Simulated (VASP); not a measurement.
# V2O5 (Pmmn) in VASP: single point with PBE

Aim: the single point of V2O5 with PBE.

Program: VASP 6.6.1. These are calculated values, not measurements. Logs are shortened: lines on timing, memory, paths and dates and some standing lists are left out, and cuts for length are marked.

## Step 1: The structure

The structure is orthorhombic, space group Pmmn (No. 59). The conventional cell has a = 3.555 Å, b = 11.480 Å, c = 4.360 Å, α = 90.00°, β = 90.00°, γ = 90.00°. Around V (site symmetry m) lie 2 O at 1.58 to 1.78 Å. Around O (site symmetry mm2) lie 2 V at 1.78 Å. O (site symmetry m) is surrounded by 1 V at 1.58 Å. Around O (site symmetry m) lie 3 V at 1.88 to 2.03 Å.

## Step 2: Single point, PBE

Contents of INCAR:

```
SYSTEM = V2O5
ALGO = Fast
EDIFF = 1E-7
ENCUT = 520
GGA = PE
ISIF = 2
ISMEAR = -1
LASPH = .TRUE.
LCHARG = .FALSE.
LREAL = .FALSE.
LWAVE = .FALSE.
NBANDS = 69
NELM = 100
PREC = Accurate
SIGMA = 0.02
```

Contents of KPOINTS:

```
k-points
0
G
  2 5 5
  0 0 0
```

Contents of POSCAR:

```
V2O5
1.0
   11.4800000000      0.0000000000      0.0000000000
    0.0000000000      4.3600000000      0.0000000000
    0.0000000000      0.0000000000      3.5550000000
V O
4 10
Direct
    0.1485850958      0.1147995334     -0.0185846059
    0.3514149042      0.8852004666      0.4814153941
    0.8514149042      0.1147995334     -0.0185846059
    0.6485850958      0.8852004666      0.4814153941
    0.0000000000      0.0019547175     -0.0185447231
    0.5000000000      0.9980452825      0.4814552769
    0.1449535368      0.4780946994      0.9814237374
    0.3550464632      0.5219053006      0.4814237374
    0.8550464632      0.4780946994      0.9814237374
    0.6449535368      0.5219053006      0.4814237374
    0.1807985506      0.0061183264      0.4814332301
    0.3192014494      0.9938816736      0.9814332301
    0.8192014494      0.0061183264      0.4814332301
    0.6807985506      0.9938816736      0.9814332301
```

Potentials or basis: VASP PAW PBE potentials, release 64 (V_sv, O).

Command:

```bash
$ cat potpaw_PBE.64/V_sv/POTCAR potpaw_PBE.64/O/POTCAR > POTCAR
$ mpirun -np 1 vasp_std > vasp.out
```

OUTCAR:

```text
SYSTEM = V2O5
   EDIFF = 1E-7
   ENCUT = 520
   GGA = PE
   ISIF = 2
   ISMEAR = -1
   LASPH = .TRUE.
   LREAL = .FALSE.
   NELM = 100
   PREC = Accurate

 ion  position               nearest neighbor table
   1  0.149  0.115  0.981-   7 1.58   5 1.78  11 1.88  11 1.88  12 2.03
   2  0.351  0.885  0.481-   8 1.58   6 1.78  12 1.88  12 1.88  11 2.03
   3  0.851  0.115  0.981-   9 1.58   5 1.78  13 1.88  13 1.88  14 2.03
   4  0.649  0.885  0.481-  10 1.58   6 1.78  14 1.88  14 1.88  13 2.03
   5  0.000  0.002  0.981-   1 1.78   3 1.78
   6  0.500  0.998  0.481-   2 1.78   4 1.78
   7  0.145  0.478  0.981-   1 1.58
   8  0.355  0.522  0.481-   2 1.58
   9  0.855  0.478  0.981-   3 1.58
  10  0.645  0.522  0.481-   4 1.58
  11  0.181  0.006  0.481-   1 1.88   1 1.88   2 2.03
  12  0.319  0.994  0.981-   2 1.88   2 1.88   1 2.03
  13  0.819  0.006  0.481-   3 1.88   3 1.88   4 2.03
  14  0.681  0.994  0.981-   4 1.88   4 1.88   3 2.03

  LATTYP: Found a simple orthorhombic cell.
 ALAT       =     3.5550000000
 B/A-ratio  =     1.2264416315
 C/A-ratio  =     3.2292545710

  Lattice vectors:

 A1 = (   0.0000000000,   0.0000000000,  -3.5550000000)
 A2 = (   0.0000000000,   4.3600000000,   0.0000000000)
 A3 = (  11.4800000000,   0.0000000000,   0.0000000000)

Analysis of symmetry for initial positions (statically):
=====================================================================
 Subroutine PRICEL returns:
 Original cell was already a primitive cell.

 Routine SETGRP: Setting up the symmetry group for a
 simple orthorhombic supercell.

 Subroutine GETGRP returns: Found  4 space group operations
 (whereof  2 operations were pure point group operations)
 out of a pool of  8 trial point group operations.

The static configuration has the point symmetry C_1h.
 The point group associated with its full space group is C_2v.

Analysis of symmetry for dynamics (positions and initial velocities):
=====================================================================
 Subroutine PRICEL returns:
 Original cell was already a primitive cell.

 Routine SETGRP: Setting up the symmetry group for a
 simple orthorhombic supercell.

 Subroutine GETGRP returns: Found  4 space group operations
 (whereof  2 operations were pure point group operations)
 out of a pool of  8 trial point group operations.

The dynamic configuration has the point symmetry C_1h.
 The point group associated with its full space group is C_2v.

 Subroutine INISYM returns: Found  4 space group operations
 (whereof  2 operations are pure point group operations),
 and found     1 'primitive' translations

----------------------------------------------------------------------------------------

                                     Primitive cell

  volume of cell :     177.9377

  direct lattice vectors                    reciprocal lattice vectors
    11.480000000  0.000000000  0.000000000     0.087108014  0.000000000  0.000000000
     0.000000000  4.360000000  0.000000000     0.000000000  0.229357798  0.000000000
     0.000000000  0.000000000  3.555000000     0.000000000  0.000000000  0.281293952

  length of vectors
    11.480000000  4.360000000  3.555000000     0.087108014  0.229357798  0.281293952

  position of ions in fractional coordinates (direct lattice)
     0.148585096  0.114799533  0.981415394
     0.351414904  0.885200467  0.481415394
     0.851414904  0.114799533  0.981415394
     0.648585096  0.885200467  0.481415394
     0.000000000  0.001954717  0.981455277
     0.500000000  0.998045283  0.481455277
     0.144953537  0.478094699  0.981423737
     0.355046463  0.521905301  0.481423737
     0.855046463  0.478094699  0.981423737
     0.644953537  0.521905301  0.481423737
     0.180798551  0.006118326  0.481433230
     0.319201449  0.993881674  0.981433230
     0.819201449  0.006118326  0.481433230
     0.680798551  0.993881674  0.981433230

  ion indices of the primitive-cell ions
   primitive index   ion index
                 1           1
                 2           2
                 3           3
                 4           4
                 5           5
                 6           6
                 7           7
                 8           8
                 9           9
                10          10
                11          11
                12          12
                13          13
                14          14

----------------------------------------------------------------------------------------

 KPOINTS: k-points

Automatic generation of k-mesh.
 Grid dimensions read from file:
 generate k-points for:    2    5    5

 Generating k-lattice:

  Cartesian coordinates                     Fractional coordinates (reciprocal lattice)
     0.043554007  0.000000000  0.000000000     0.500000000  0.000000000  0.000000000
     0.000000000  0.045871560  0.000000000     0.000000000  0.200000000  0.000000000
     0.000000000  0.000000000  0.056258790     0.000000000  0.000000000  0.200000000

  Length of vectors
     0.043554007  0.045871560  0.056258790

  Shift w.r.t. Gamma in fractional coordinates (k-lattice)
     0.000000000  0.000000000  0.000000000

 Subroutine IBZKPT returns following result:
 ===========================================

 Found     18 irreducible k-points:

 Following reciprocal coordinates:
            Coordinates               Weight
  0.000000  0.000000  0.000000      1.000000
  0.500000  0.000000  0.000000      1.000000
  0.000000  0.200000  0.000000      2.000000
  0.500000  0.200000  0.000000      2.000000
  0.000000  0.400000  0.000000      2.000000
  0.500000  0.400000  0.000000      2.000000
[... 10 lines left out ...]
  0.000000  0.400000  0.400000      4.000000
  0.500000  0.400000  0.400000      4.000000
   k-points           NKPTS =     18   k-points in BZ     NKDIM =     18   number of bands    NBANDS=     69
   number of dos      NEDOS =    301   number of ions     NIONS =     14
   total plane-waves  NPLWV =  80640
   dimension x,y,z NGX =    90 NGY =   32 NGZ =   28
   dimension x,y,z NGXF=   180 NGYF=   64 NGZF=   56
   ions per type =               4  10
   NGX,Y,Z   is equivalent  to a cutoff of  13.03, 12.20, 13.09 a.u.
   NGXF,Y,Z  is equivalent  to a cutoff of  26.07, 24.40, 26.19 a.u.
 SYSTEM =  V2O5
   PREC   = accura    normal or accurate (medium, high low for compatibility)
   ISTART =      0    job   : 0-new  1-cont  2-samecut
   ICHARG =      2    charge: 1-file 2-atom 10-const
   ISPIN  =      1    spin polarized calculation?
   LNONCOLLINEAR =      F non collinear calculations
   LSORBIT =      F    spin-orbit coupling
   LASPH  =      T    aspherical Exc in radial PAW
   ENCUT  =  520.0 eV  38.22 Ry    6.18 a.u.  21.35  8.11  6.61*2*pi/ulx,y,z
   NELM   =    100;   NELMIN=  2; NELMDL= -5     # of ELM steps
   EDIFF  = 0.1E-06   stopping-criterion for ELM
   LREAL  =      F    real-space projection
   EDIFFG = 0.1E-05   stopping-criterion for IOM
   NSW    =      0    number of steps for IOM
   IBRION =     -1    ionic relax: 0-MD 1-quasi-New 2-CG
   NFREE  =      0    steps in history (QN), initial steepest desc. (CG)
   ISIF   =      2    stress and relaxation
   ISYM   =      2    0-nonsym 1-usesym 2-fastsym
   POTIM  = 0.5000    time-step for ionic-motion
   TEBEG  =    0.0;   TEEND  =   0.0 temperature during run
   PSTRESS=    0.0 pullay stress
   NELECT =     112.0000    total number of electrons
   NUPDOWN=      -1.0000    fix difference up-down
   EMIN   =  10.00;   EMAX   =-10.00  energy-range for DOS
   EFERMI =   0.00;   METHOD = LEGACY
   ISMEAR =    -1;   SIGMA  =   0.02  broadening in eV -4-tet -1-fermi 0-gaus
   EFERMI_NEDOS =   21; number of points for ismear=-14 and -15
   IALGO  =     68    algorithm
   IMIX   =      4    mixing-type and parameters
     AMIX     =   0.40;   BMIX     =  1.00
     AMIX_MAG =   1.60;   BMIX_MAG =  1.00
  volume/ion in A,a.u.               =      12.71        85.77
  Fermi-wavevector in a.u.,A,eV,Ry     =   1.403002  2.651289 26.781893  1.968414
  Thomas-Fermi vector in A             =   2.525707
   LORBIT       =      0    0 simple, 1 ext, 2 COOP (PROOUT), +10 PAW based schemes
   GGA     = PE    functional components
   LHFCALC =     F    Hartree Fock is set to
   AEXX    =    0.0000 exact exchange contribution
   IVDW    =     0    specifies the selected vdW correction
   LEPSILON=     F    determine dielectric tensor
   LRPA    =     F    only Hartree local field effects (RPA)
 non-spin polarized calculation
 RMM-DIIS sequential band-by-band and
  energy-cutoff  :      520.00
  volume of cell :      177.94
 maximum number of plane-waves:      4826
 NGX is ok and might be reduce to    90
   NGX = 43   NGY = 17   NGZ = 13

 number of electron     112.0000031 magnetization

 Free energy of the ion-electron system (eV)
  ---------------------------------------------------
  ext. energy  EPLUGINS =         0.00000000
  ---------------------------------------------------
  free energy    TOTEN  =      -117.42640200 eV

  energy without entropy =     -117.42640200  energy(sigma->0) =     -117.42640200

 E-fermi :   1.3744     XC(G=0):  -9.7891

 val. band max:        0.8547082027   @ k =   0.0000   0.4000   0.4000
 cond. band min:       2.7046531092   @ k =   0.0000   0.0000   0.0000
 fundamental gap:      1.8499449064
 Fermi energy:         1.3744319013

 k-point     1 :       0.0000    0.0000    0.0000
  band No.  band energies     occupation
      1     -63.0830      2.00000
      2     -63.0809      2.00000
      3     -63.0707      2.00000
      4     -63.0685      2.00000
      5     -37.1086      2.00000
      6     -37.1059      2.00000
[... 60 lines left out ...]
     67       5.5966      0.00000
     68       5.7364      0.00000
[... 1205 lines left out ...]
     67       5.0801      0.00000
     68       5.0801      0.00000
 [bands above 68 left out]

------------------------ aborting loop because EDIFF is reached ----------------------------------------

  FORCE on cell =-STRESS in cart. coord.  units (eV):
  Direction    XX          YY          ZZ          XY          YZ          ZX
  --------------------------------------------------------------------------------------
  -------------------------------------------------------------------------------------
  Total        5.2459085      5.9925485      4.0181569      0.0000000      0.0000000      0.0000000
  in kB       47.2349340     53.9577904     36.1800773      0.0000000      0.0000000      0.0000000
  external PRESSURE =      45.7909339 kB  Pullay stress =       0.0000000 kB

 VOLUME and BASIS-vectors are now :
 -----------------------------------------------------------------------------
  energy-cutoff  :      520.00
  volume of cell :      177.94
      direct lattice vectors                 reciprocal lattice vectors
    11.480000000  0.000000000  0.000000000     0.087108014  0.000000000  0.000000000
     0.000000000  4.360000000  0.000000000     0.000000000  0.229357798  0.000000000
     0.000000000  0.000000000  3.555000000     0.000000000  0.000000000  0.281293952

 POSITION                                       TOTAL-FORCE (eV/Angst)
 -----------------------------------------------------------------------------------
      1.70576      0.50053      3.48893         0.035054     -0.442363      0.000377
      4.03424      3.85947      1.71143        -0.035054      0.442363      0.000377
      9.77424      0.50053      3.48893        -0.035054     -0.442363      0.000377
      7.44576      3.85947      1.71143         0.035054      0.442363      0.000377
      0.00000      0.00852      3.48907        -0.000000     -0.020333     -0.000106
      5.74000      4.35148      1.71157        -0.000000      0.020333     -0.000106
      1.66407      2.08449      3.48896        -0.012710      0.475905     -0.000014
      4.07593      2.27551      1.71146         0.012710     -0.475905     -0.000014
      9.81593      2.08449      3.48896         0.012710      0.475905     -0.000014
      7.40407      2.27551      1.71146        -0.012710     -0.475905     -0.000014
      2.07557      0.02668      1.71150        -0.013139     -0.006621     -0.000310
      3.66443      4.33332      3.48900         0.013139      0.006621     -0.000310
      9.40443      0.02668      1.71150         0.013139     -0.006621     -0.000310
      7.81557      4.33332      3.48900        -0.013139      0.006621     -0.000310
 -----------------------------------------------------------------------------------
    total drift:                               -0.000000      0.000000     -0.000039

  FREE ENERGIE OF THE ION-ELECTRON SYSTEM (eV)
  ---------------------------------------------------
  free  energy   TOTEN  =      -117.4264020039 eV

  energy  without entropy=     -117.4264020039  energy(sigma->0) =     -117.42640200
```

Run time: 5.6 min. Hardware: 1 thread of Intel Xeon Platinum 8375C at 2.90GHz (Ice Lake), shared host; peak memory 0.36 GiB.

Results:

```yaml
Free_energy: -117.4264 eV
Pressure: 4.6 GPa
Largest_force: 0.476 eV/Å
Band_gap_on_the_k_mesh: 1.85 eV, indirect (least direct gap 2.07 eV)
```

Forces in eV/Å, atoms in the order of the input:
```
V    0.035 -0.442  0.000
V   -0.035  0.442  0.000
V   -0.035 -0.442  0.000
V    0.035  0.442  0.000
O    0.000 -0.020  0.000
O    0.000  0.020  0.000
O   -0.013  0.476  0.000
O    0.013 -0.476  0.000
O    0.013  0.476  0.000
O   -0.013 -0.476  0.000
O   -0.013 -0.007  0.000
O    0.013  0.007  0.000
O    0.013 -0.007  0.000
O   -0.013  0.007  0.000
```

Caveat: an odd mesh through Γ misses points on the zone boundary, where band edges often lie.
